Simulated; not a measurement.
**InP: band structure with LDA**

InP:

```xyz
4
Lattice="4.1681 0.0000 0.0000 -2.0841 3.6097 0.0000 0.0000 0.0000 6.8400" Properties=species:S:1:pos:R:3 pbc="T T T"
In    0.0000    2.4065    0.0013
In    2.0841    1.2032    3.4213
P     0.0000    2.4065    2.5637
P     2.0841    1.2032    5.9837
```

Measurements of this composition are mostly on another form, of space group No. 216.

```yaml
Program: an electronic-structure code
Task: band structure
Functional: LDA
Potentials_or_basis: built-in PAW
Cutoff: "420 eV (not typed: the program's choice for these potentials)"
k_mesh: 7 × 7 × 4
Occupations: fermi-dirac, width 0.05 eV
Spin: no spin polarisation
Path: "[[\"G\", \"M\", \"K\", \"G\", \"A\", \"L\", \"H\", \"A\"], [\"L\", \"M\"], [\"K\", \"H\"]]"
Points_for_each_segment_of_the_path: 14
```

The pressure is -2.6 GPa and the largest force is 0.005 eV/Å. The band gap on the k mesh is 0.42 eV, direct and the band gap along the path is 0.42 eV, direct.

Forces in eV/Å, atoms in the order of the input:
```
In   0.000  0.000 -0.005
In   0.000  0.000 -0.005
P    0.000  0.000  0.005
P    0.000  0.000  0.005
```

Levels at the corners of the path, in eV from the valence-band top:
```
point  band 15  band 16  band 17  band 18  band 19  band 20  band 21  band 22
    Γ    -1.02    -0.11     0.00     0.00     0.42     1.00     3.82     3.82
    M    -3.48    -2.31    -1.96    -1.00     1.69     2.35     3.55     4.66
    K    -3.88    -2.54    -2.54    -2.31     2.47     4.11     4.11     6.13
    Γ    -1.02    -0.11     0.00     0.00     0.42     1.00     3.82     3.82
    A    -0.56    -0.56    -0.56    -0.56     1.57     1.57     4.43     4.43
    L    -1.81    -1.81    -1.75    -1.75     1.58     1.58     3.18     3.18
    H    -3.23    -3.23    -1.45    -1.45     2.36     2.36     4.52     4.52
    A    -0.56    -0.56    -0.56    -0.56     1.57     1.57     4.43     4.43
    L    -1.81    -1.81    -1.75    -1.75     1.58     1.58     3.18     3.18
    M    -3.48    -2.31    -1.96    -1.00     1.69     2.35     3.55     4.66
    K    -3.88    -2.54    -2.54    -2.31     2.47     4.11     4.11     6.13
    H    -3.23    -3.23    -1.45    -1.45     2.36     2.36     4.52     4.52
```

Run time: 14 s on 2 threads of Intel(R) Xeon(R) Processor @ 2.70GHz (shared host), peak memory 0.46 GiB.

Caveat: spin-orbit coupling is left out, which moves the levels of the heavy elements; the PAW data sets come from PBE, with cores solved anew for the run's functional, which leaves a small shift of forces and pressure. As with any semilocal functional, this LDA gap is likely too small.
